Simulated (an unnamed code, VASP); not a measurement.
# Two plane-wave programs on MnSn2

```
Sn Mn
1.0
    -3.32950    3.32950    2.72350
     3.32950   -3.32950    2.72350
     3.32950    3.32950   -2.72350
Sn Mn
4 2
Direct
  0.83770 0.66230 0.50000
  0.33770 0.83770 0.17540
  0.16230 0.33770 0.50000
  0.66230 0.16230 0.82460
  0.75000 0.75000 0.00000
  0.25000 0.25000 0.00000
```

Alike in both runs: functional PBE; k mesh 6 × 6 × 6; occupations fermi-dirac, width 0.05 eV; collinear spin, ferromagnetic start.

```csv
,VASP,unnamed code
version,VASP 6.6.1,unnamed code
potentials or method,"VASP PAW PBE potentials, release 64 (Sn, Mn)",unnamed-code PAW
plane-wave cutoff (eV),500,420
valence electrons in the cell,30,86
task,band structure,single point
```

```csv
,VASP,unnamed code,unnamed code less VASP
gap on the k mesh at the Fermi level (eV),none,none,-
pressure (GPa),-1.1,-1.0,+0.16
largest component of the traceless stress (GPa),0.05,0.02,-0.035
rms of the force components (eV/Å),0.085,0.080,-0.0052
net moment per atom (μB),0.75,0.75,0.000
size of the moment on the site where the two differ most (μB),0.14,0.08,-0.063
```

Site moments also hang on the region over which each program counts them. Atom by atom the forces differ by 0.005 eV/Å (rms over components). A gap of «none» marks a metal or a gap that the smearing closes. The two sets of potentials don't hold the same shells in valence.

Caveats: spin-orbit coupling is left out, which moves the levels of the heavy elements (VASP).

Time and hardware:

|  | VASP | unnamed code |
| --- | --- | --- |
| wall time | not given | 18 s |
| run on | 1 core | 2 threads |
| processor | Intel Xeon Platinum 8488C (Sapphire Rapids) | Arm Neoverse V2 |
| launch command | `mpirun -np 1 vasp_std > vasp.out` | `dft run input.yaml --threads 2 --pin off --max-ram 5120MiB --backend cpu --events-out ev --progress --plain --runs-dir out` |

Each time is that of a single run on a shared host, so it is rough. A time includes anything else that the run computed. The unnamed code was a development build.
